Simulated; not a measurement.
VSe:

```xyz
4
Lattice="3.5820 0.0000 0.0000 -1.7910 3.1021 0.0000 0.0000 0.0000 5.9920" Properties=species:S:1:pos:R:3 pbc="T T T"
Se    1.7910    1.0340    4.4940
Se    0.0000    2.0681    1.4980
V     0.0000    0.0000    2.9960
V     0.0000    0.0000    0.0000
```

| Property | Result |
| --- | --- |
| Program | unnamed code |
| Task | single point |
| Functional | PBE |
| Potentials or basis | built-in PAW |
| Cutoff | 420 eV (not typed: the program's choice for these potentials) |
| k mesh | 9 × 9 × 5 |
| Occupations | fermi-dirac, width 0.05 eV |
| Spin | collinear spin, ferromagnetic start |
| Starting moments | [0.0, 0.0, 2.0, 2.0] μB |

On this cell: pressure 5.5 GPa; largest force under 0.003 eV/Å; net moment 4.21 μB per cell; site moments Se -0.03; V +1.79 μB; band gap on the k mesh none (metal or under the smearing width).

The same run follows on a disturbed copy (atoms moved at random, drawn with an rms of 0.05 Å):

```
Se V
1.0
     3.58200    0.00000    0.00000
    -1.79100    3.10210    0.00000
     0.00000    0.00000    5.99200
Se V
2 2
Direct
  0.65449 0.31789 0.75129
  0.33110 0.67205 0.24619
  0.98784 0.99731 0.51110
  0.00254 0.99555 0.00109
```

Task: What changes?

Result: The energy (extrapolated to zero smearing) moves by +7.6 meV/atom; pressure 5.8 GPa; largest force 0.446 eV/Å; net moment 4.21 μB per cell; site moments Se -0.03; V +1.78, +1.74 μB; band gap on the k mesh none (metal or under the smearing width).

Forces on the atoms (eV/Å):
```
Se   0.018  0.375  0.012
Se   0.096 -0.273  0.339
V    0.164 -0.104 -0.303
V   -0.278  0.002 -0.049
```

Stress tensor (GPa, compression positive):
```
 8.32 -0.18 -0.12
-0.18  6.01 -0.06
-0.12 -0.06  3.11
```

Time and hardware: of two timed runs behind this (PBE single point; inputs of 4 atoms), the shorter took 9.6 s of wall time and the longer 2.2 min, on 2 threads of Arm Neoverse V1. Launch command: `dft run input.yaml --threads 2 --pin off --max-ram 5120MiB --backend cpu --events-out ev --progress --plain --runs-dir out`. The hosts were shared, and the program was a development build.
